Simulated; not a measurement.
Crystal: MoPt.

```
Pt Mo
1.0
     2.82147    0.00000    0.00000
    -1.41074    2.44347    0.00000
     0.00000    0.00000    4.52709
Pt Mo
1 1
Cartesian
  0.0000 1.6290 2.2635
  1.4107 0.8145 0.0000
```

The cell comes from a database or a generator and needn't be the stable form of this composition.

* Program: an electronic-structure code
* Task: relaxation of cell and atoms
* Functional: LDA
* Potentials or basis: built-in PAW
* Cutoff: 420 eV (not typed: the program's choice for these potentials)
* k mesh: 11 × 11 × 6
* Occupations: fermi-dirac, width 0.05 eV
* Spin: no spin polarisation

At the start: volume 15.61 Å³/atom.

Task: Where does the relaxation end?

Result: It ends after 5 steps and the volume is 14.72 Å³/atom (-5.7 %); space group P-6m2 (No. 187, to 0.05 Å).

The path:
```tsv
step	energy change (eV)	largest force (eV/Å)	volume (Å³)
1	0.0000	0.0000	31.21
2	-0.0900	0.0000	29.71
3	-0.0925	0.0000	29.41
4	-0.0925	0.0000	29.44
5	-0.0921	0.0000	29.44
```

Final structure:
```
Pt Mo
1.0
     2.76192    0.00000    0.00000
    -1.38096    2.39189    0.00000
     0.00000    0.00000    4.45639
Pt Mo
1 1
Direct
  0.33333 0.66667 0.50000
  0.66667 0.33333 0.00000
```

Caveat: the plane-wave basis is chosen anew once the cell has moved, so the energies of steps on either side of that aren't comparable; the PAW data sets come from PBE, with cores solved anew for the run's functional, which leaves a small shift of forces and pressure.

Time and hardware: the LDA cell relaxation behind this (2 atoms in its input) took 9.8 s on 2 threads of Arm Neoverse V2, with a peak memory of 0.34 GiB. The command was `dft run input.yaml --threads 2 --pin off --max-ram 5632MiB --backend cpu --events-out ev --progress --plain --runs-dir out`. The host was shared, and the program was a development build.
